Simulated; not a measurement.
## Cutoff convergence: NdSiRu

System: NdSiRu (parent space group No. 129, strained and rattled), 6 atoms in the cell.

```
CELL_PARAMETERS angstrom
4.19018 0.04760 -0.02217
0.04760 4.17034 0.03165
-0.03596 0.05133 6.84360
ATOMIC_POSITIONS crystal
Nd 0.28398 0.39572 0.14361
Nd 0.76356 0.88299 0.80003
Si 0.28357 0.37232 0.63163
Si 0.75600 0.88960 0.28871
Ru 0.75600 0.36775 0.46273
Ru 0.27464 0.88481 0.45563
```

All numbers below come from r²SCAN, plane waves, PAW datasets (generated soft set 1) (development build).

k-mesh 3×3×2 Γ-centred; Fermi–Dirac smearing of 0.15 eV; no spin polarisation; no spin–orbit coupling.

```json
{"cutoff (eV)": "300", "E − E(top) (meV/atom)": "78.6", "pressure at fixed basis (GPa)": "-3.36", "corrected pressure (GPa)": "1.59", "rms force change (meV/Å)": "25.4"}
{"cutoff (eV)": "325", "E − E(top) (meV/atom)": "31.4", "pressure at fixed basis (GPa)": "-0.45", "corrected pressure (GPa)": "1.49", "rms force change (meV/Å)": "18.3"}
{"cutoff (eV)": "350", "E − E(top) (meV/atom)": "13.7", "pressure at fixed basis (GPa)": "0.71", "corrected pressure (GPa)": "1.48", "rms force change (meV/Å)": "10.1"}
{"cutoff (eV)": "375", "E − E(top) (meV/atom)": "7.1", "pressure at fixed basis (GPa)": "1.13", "corrected pressure (GPa)": "1.44", "rms force change (meV/Å)": "5.3"}
{"cutoff (eV)": "400", "E − E(top) (meV/atom)": "4.4", "pressure at fixed basis (GPa)": "1.26", "corrected pressure (GPa)": "1.42", "rms force change (meV/Å)": "3.0"}
{"cutoff (eV)": "425", "E − E(top) (meV/atom)": "3.0", "pressure at fixed basis (GPa)": "1.31", "corrected pressure (GPa)": "1.41", "rms force change (meV/Å)": "1.6"}
{"cutoff (eV)": "450", "E − E(top) (meV/atom)": "2.2", "pressure at fixed basis (GPa)": "1.33", "corrected pressure (GPa)": "1.40", "rms force change (meV/Å)": "1.0"}
{"cutoff (eV)": "500", "E − E(top) (meV/atom)": "1.2", "pressure at fixed basis (GPa)": "1.36", "corrected pressure (GPa)": "1.39", "rms force change (meV/Å)": "0.6"}
{"cutoff (eV)": "560", "E − E(top) (meV/atom)": "0.7", "pressure at fixed basis (GPa)": "1.37", "corrected pressure (GPa)": "1.39", "rms force change (meV/Å)": "0.3"}
{"cutoff (eV)": "640", "E − E(top) (meV/atom)": "0.3", "pressure at fixed basis (GPa)": "1.38", "corrected pressure (GPa)": "1.39", "rms force change (meV/Å)": "0.2"}
{"cutoff (eV)": "750", "E − E(top) (meV/atom)": "0.0", "pressure at fixed basis (GPa)": "1.38", "corrected pressure (GPa)": "1.39", "rms force change (meV/Å)": "0.0"}
```

Against the 750 eV run, total energies lie within 1 meV/atom from 560 eV on. Forces lie within 10 meV/Å (rms) from 375 eV on. The pressure at a fixed basis moves by -4.74 GPa at 300 eV.

The k-mesh is coarse, so these values belong to this mesh and can lie far from the converged ones. The open f shell is treated without spin here, so this is a model state and not the ground state. With an open f shell the self-consistent state may not be the lowest one.
